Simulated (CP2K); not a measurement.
# GaP (P6_3mc) in CP2K: a series of runs

The runs below take GaP through single point, with rev-vdW-DF2, HLE16.

All numbers are computed with CP2K 2026.2; they aren't measurements. Logs are shortened: lines on timing, memory, paths and dates and some standing lists are left out, and cuts for length are marked.

### Step 1. The crystal as given

Symmetry: P6_3mc, No. 186, hexagonal system. Conventional cell: a = 3.842 Å, b = 3.842 Å, c = 6.333 Å, α = 90.00°, β = 90.00°, γ = 120.00°. Ga (site symmetry 3m) is surrounded by 4 P at 2.36 to 2.37 Å. Around P (site symmetry 3m) lie 4 Ga at 2.36 to 2.37 Å.

Measurements of this composition are mostly on another form, of space group No. 216.

### Step 2. Single point, rev-vdW-DF2

gap_scf.inp reads:

```
&GLOBAL
  PROJECT gap_scf
  RUN_TYPE ENERGY_FORCE
  PRINT_LEVEL LOW
&END GLOBAL
&FORCE_EVAL
  METHOD QS
  STRESS_TENSOR ANALYTICAL
  &DFT
    BASIS_SET_FILE_NAME BASIS_MOLOPT_UZH
    POTENTIAL_FILE_NAME POTENTIAL_UZH
    &MGRID
      CUTOFF 675
      REL_CUTOFF 60
      NGRIDS 4
    &END MGRID
    &QS
      METHOD GPW
      EPS_DEFAULT 1.0E-10
    &END QS
    &KPOINTS
      SCHEME MONKHORST-PACK 8 8 4
      GAMMA_CENTERED T
      SYMMETRY T
      SYMMETRY_BACKEND SPGLIB
    &END KPOINTS
    &SCF
      SCF_GUESS ATOMIC
      EPS_SCF 1.0E-6
      MAX_SCF 100
      ADDED_MOS 14
      CHOLESKY OFF
      EPS_EIGVAL 1.0E-7
      &DIAGONALIZATION ON
        ALGORITHM STANDARD
      &END DIAGONALIZATION
      &MIXING ON
        METHOD BROYDEN_MIXING
        ALPHA 0.4
        BETA 1.5
        NBUFFER 8
      &END MIXING
      &SMEAR ON
        METHOD FERMI_DIRAC
        ELECTRONIC_TEMPERATURE [K] 580.226
      &END SMEAR
    &END SCF
    &XC
      &XC_FUNCTIONAL
        &GGA_X_B86_R
        &END GGA_X_B86_R
        &LDA_C_PW
        &END LDA_C_PW
      &END XC_FUNCTIONAL
      &VDW_POTENTIAL
        POTENTIAL_TYPE NON_LOCAL
        &NON_LOCAL
          TYPE LMKLL
          KERNEL_FILE_NAME vdW_kernel_table.dat
          CUTOFF 300
        &END NON_LOCAL
      &END VDW_POTENTIAL
    &END XC
    &PRINT
      &KPOINTS ON
      &END KPOINTS
      &MULLIKEN ON
      &END MULLIKEN
      &MO ON
        ENERGIES T
        OCCUPATION_NUMBERS T
        &EACH
          QS_SCF 0
        &END EACH
        ADD_LAST NUMERIC
      &END MO
      &LOWDIN ON
      &END LOWDIN
      &HIRSHFELD ON
        SHAPE_FUNCTION DENSITY
      &END HIRSHFELD
      &E_DENSITY_CUBE ON
        STRIDE 1
      &END E_DENSITY_CUBE
      &V_HARTREE_CUBE ON
        STRIDE 1
      &END V_HARTREE_CUBE
      &ELF_CUBE ON
        STRIDE 1
      &END ELF_CUBE
    &END PRINT
  &END DFT
  &SUBSYS
    &CELL
      A 3.8417188846 0.0000000000 0.0000000000
      B -1.9208594423 3.3270261483 0.0000000000
      C 0.0000000000 0.0000000000 6.3329327300
      PERIODIC XYZ
    &END CELL
    &COORD
      Ga  -0.0000000002 2.2180174323 0.0003450815
      Ga  1.9208594425 1.1090087160 3.1668114465
      P   -0.0000000002 2.2180174323 2.3681717595
      P   1.9208594425 1.1090087160 5.5346381245
    &END COORD
    &KIND Ga
      BASIS_SET TZVP-MOLOPT-PBE-GTH-q13
      POTENTIAL GTH-PBE-q13
    &END KIND
    &KIND P
      BASIS_SET TZVP-MOLOPT-PBE-GTH-q5
      POTENTIAL GTH-PBE-q5
    &END KIND
    &PRINT
      &ATOMIC_COORDINATES ON
      &END ATOMIC_COORDINATES
      &CELL ON
      &END CELL
    &END PRINT
  &END SUBSYS
  &PRINT
    &FORCES ON
    &END FORCES
    &STRESS_TENSOR ON
    &END STRESS_TENSOR
  &END PRINT
&END FORCE_EVAL
```

Potentials or basis: POTENTIAL_UZH Ga GTH-PBE-q13, P GTH-PBE-q5; TZVP-MOLOPT-PBE-GTH basis.

Run with:

```bash
> OMP_NUM_THREADS=1 cp2k.psmp -i gap_scf.inp -o gap_scf.out
```

gap_scf.out:

```text

 CP2K| version string:                                       CP2K version 2026.2
 CP2K| Input file name                                               gap_scf.inp

 GLOBAL| Force Environment number                                              1
 GLOBAL| Basis set file name                                    BASIS_MOLOPT_UZH
 GLOBAL| Potential file name                                       POTENTIAL_UZH
 GLOBAL| MM Potential file name                                     MM_POTENTIAL
 GLOBAL| Coordinate file name                                      __STD_INPUT__
 GLOBAL| Method name                                                        CP2K
 GLOBAL| Project name                                                    gap_scf
 GLOBAL| Run type                                                   ENERGY_FORCE
 GLOBAL| FFT library                                                       FFTW3
[... 8 lines left out ...]
 GLOBAL| CPU model name                                                  UNKNOWN

 CELL| Volume [angstrom^3]:                                            80.944375
 CELL| Vector a [angstrom]:       3.842     0.000     0.000   |a| =     3.841719
 CELL| Vector b [angstrom]:      -1.921     3.327     0.000   |b| =     3.841719
 CELL| Vector c [angstrom]:       0.000     0.000     6.333   |c| =     6.332933
 CELL| Angle (b,c), alpha [degree]:                                    90.000000
 CELL| Angle (a,c), beta  [degree]:                                    90.000000
 CELL| Angle (a,b), gamma [degree]:                                   120.000000
 CELL| Numerically orthorhombic:                                              NO
 CELL| Periodicity                                                           XYZ

 CELL_REF| Volume [angstrom^3]:                                        80.944375
 CELL_REF| Vector a [angstrom     3.842     0.000     0.000   |a| =     3.841719
 CELL_REF| Vector b [angstrom    -1.921     3.327     0.000   |b| =     3.841719
 CELL_REF| Vector c [angstrom     0.000     0.000     6.333   |c| =     6.332933
 CELL_REF| Angle (b,c), alpha [degree]:                                90.000000
 CELL_REF| Angle (a,c), beta  [degree]:                                90.000000
 CELL_REF| Angle (a,b), gamma [degree]:                               120.000000
 CELL_REF| Numerically orthorhombic:                                          NO
 CELL_REF| Periodicity                                                       XYZ
[... 10 lines left out ...]

  Total number of            - Atomic kinds:                                   2
                             - Atoms:                                          4
                             - Shell sets:                                     4
                             - Shells:                                        34
                             - Primitive Cartesian functions:                 20
                             - Cartesian basis functions:                    116
                             - Spherical basis functions:                    102

  Maximum angular momentum of- Orbital basis functions:                        3
                             - Local part of the GTH pseudopotential:          0
                             - Non-local part of the GTH pseudopotential:      4

[... 123 lines left out ...]

 MO| EIGENVALUES AND OCCUPATION NUMBERS FOR K POINT 1
 MO|
 MO|  Index      Eigenvalue [a.u.]        Eigenvalue [eV]             Occupation
 MO|      1              -0.371371             -10.105512               2.000000
 MO|      2              -0.371075             -10.097470               2.000000
 MO|      3              -0.366808              -9.981340               2.000000
 MO|      4              -0.366198              -9.964750               2.000000
 MO|      5              -0.365984              -9.958939               2.000000
 MO|      6              -0.365865              -9.955689               2.000000
[... 530 lines left out ...]
 MO|     31               0.645357              17.561044               0.000000
 MO|     32               0.668846              18.200238               0.000000
 MO| Sum:                                                              36.000000
 MO| E(Fermi):            0.197099 a.u.          5.363324 eV
 MO| Band gap:            0.181234 a.u.          4.931623 eV

 [... the levels of further k-points ...]

 The electron density is written in Cube    file format to the file:

 gap_scf-ELECTRON_DENSITY-1_0.cube

 !-----------------------------------------------------------------------------!
                     Mulliken Population Analysis

 #  Atom  Element  Kind  Atomic population                           Net charge
       1     Ga       1         12.710408                              0.289592
       2     Ga       1         12.710410                              0.289590
       3     P        2          5.289591                             -0.289591
       4     P        2          5.289591                             -0.289591
 # Total charge                             36.000000                  0.000000

 !-----------------------------------------------------------------------------!

 !-----------------------------------------------------------------------------!
                           Hirshfeld Charges

  #Atom  Element  Kind  Ref Charge     Population                    Net charge
      1       Ga     1      13.000         12.844                         0.156
      2       Ga     1      13.000         12.844                         0.156
      3       P      2       5.000          5.156                        -0.156
      4       P      2       5.000          5.156                        -0.156

  Total Charge                                                           -0.000
 !-----------------------------------------------------------------------------!

 LOWDIN POPULATION ANALYSIS

 #  Atom  Element  Kind  Atomic population                           Net charge
       1     Ga       1         13.839112                             -0.839112
       2     Ga       1         13.833202                             -0.833202
       3     P        2          4.164294                              0.835706
       4     P        2          4.163393                              0.836607
 # Total charge                             36.000000                 -0.000000

               ----- ELF is computed on the real space grid -----

 ELF is written in Cube    file format to the file:

 gap_scf-ELF_S1-1_0.cube

 ENERGY| Total FORCE_EVAL ( QS ) energy [hartree]           -162.473994182161050

 FORCES| Atomic forces [hartree/bohr]
 FORCES|   Atom     x               y               z               |f|
 FORCES|      1  6.26025645E-05 -3.66157953E-05 -1.64259292E-03   1.64419321E-03
 FORCES|      2 -6.26026977E-05  3.66099185E-05 -1.64252324E-03   1.64412347E-03
 FORCES|      3  3.81544238E-05 -2.22064031E-05 -1.90299209E-04   1.95352690E-04
 FORCES|      4 -3.81543007E-05  2.22122870E-05 -1.90212787E-04   1.95269150E-04
 FORCES| Sum    -1.01649691E-11  7.10614327E-12 -3.66562816E-03
 FORCES| Total atomic force                                       3.66562816E-03

 STRESS| Analytical stress tensor [bar]
 STRESS|                        x                   y                   z
 STRESS|      x        2.23514880134E+04  -4.83984017049E+01  -2.87791876903E-06
 STRESS|      y       -4.83984017049E+01   2.22942583922E+04  -1.30721506684E-03
 STRESS|      z       -2.87791876903E-06  -1.30721506684E-03   2.35971849031E+04
 STRESS| 1/3 Trace                                             2.27476437696E+04
 STRESS| Determinant                                           1.17586543769E+13

 STRESS| Eigenvectors and eigenvalues of the analytical stress tensor [bar]
 STRESS|                        1                   2                   3
 STRESS| Eigenvalues   2.22666485403E+04   2.23790978653E+04   2.35971849031E+04
 STRESS|      x           0.495511356363      0.868601459655      0.000000036723
 STRESS|      y           0.868601459655     -0.495511356362     -0.000001004656
 STRESS|      z           0.000000854449     -0.000000529716      0.999999999999
```

It took 89 s on 1 thread of Arm Neoverse V2, shared host; peak memory 0.69 GiB.

Results:

| Item | Value |
| --- | --- |
| Free energy | -4421.1422 eV |
| Pressure | 2.3 GPa |
| Band gap on the k mesh | 1.30 eV, direct |
| Mulliken charges | Ga +0.29; P -0.29 e |
| Hirshfeld charges | Ga +0.16; P -0.16 e |

Caveat: Mulliken charges move with the basis; the potentials were made for another functional, which shifts forces and pressure; the basis of atomic orbitals isn't converged, which shifts pressures, moduli and gaps. A k mesh can miss the band edges.

### Step 3. Single point, HLE16

Changes to gap_scf.inp since step 2:

```diff
@@ -49,15 +49,5 @@
       &XC_FUNCTIONAL
-        &GGA_X_B86_R
-        &END GGA_X_B86_R
-        &LDA_C_PW
-        &END LDA_C_PW
+        &GGA_XC_HLE16
+        &END GGA_XC_HLE16
       &END XC_FUNCTIONAL
-      &VDW_POTENTIAL
-        POTENTIAL_TYPE NON_LOCAL
-        &NON_LOCAL
-          TYPE LMKLL
-          KERNEL_FILE_NAME vdW_kernel_table.dat
-          CUTOFF 300
-        &END NON_LOCAL
-      &END VDW_POTENTIAL
     &END XC
```

Potentials or basis: POTENTIAL_UZH Ga GTH-PBE-q13, P GTH-PBE-q5; TZVP-MOLOPT-PBE-GTH basis.

Run with:

```bash
> OMP_NUM_THREADS=1 cp2k.psmp -i gap_scf.inp -o gap_scf.out
```

Run time: 1.7 min. Hardware: 1 thread of Arm Neoverse V2, shared host; peak memory 0.56 GiB.

It converged, with:

```
Free energy            : -4567.9223 eV
Pressure               : -9.2 GPa
Band gap on the k mesh : 1.92 eV, direct
Mulliken charges       : Ga +0.96; P -0.96 e
Hirshfeld charges      : Ga +0.20; P -0.20 e
```

Stress tensor (GPa, compression positive):
```
-9.02  0.00  0.00
 0.00 -9.01  0.00
 0.00  0.00 -9.49
```

Levels at points of the mesh, in eV from the valence-band top:
```csv
k point,band 14,band 15,band 16,band 17,band 18,band 19,band 20,band 21,band 22,band 23
"(0.00, 0.00, 0.00)",-1.13,-1.13,-0.16,0.00,0.00,1.92,2.22,4.20,4.20,4.53
"(0.00, 0.00, 0.50)",-3.76,-0.63,-0.63,-0.63,-0.63,2.65,2.65,4.96,4.96,4.96
"(0.00, 0.50, 0.00)",-5.42,-3.77,-2.49,-2.10,-1.10,2.39,3.38,4.70,5.26,6.47
"(0.00, 0.50, 0.50)",-6.36,-1.97,-1.97,-1.90,-1.90,2.44,2.44,3.87,3.87,7.49
```

Caveat: Mulliken charges move with the basis; the potentials were made for a functional far from this one; the potentials were made for another functional, which shifts forces and pressure; the basis of atomic orbitals isn't converged, which shifts pressures, moduli and gaps. A k mesh can miss the band edges.
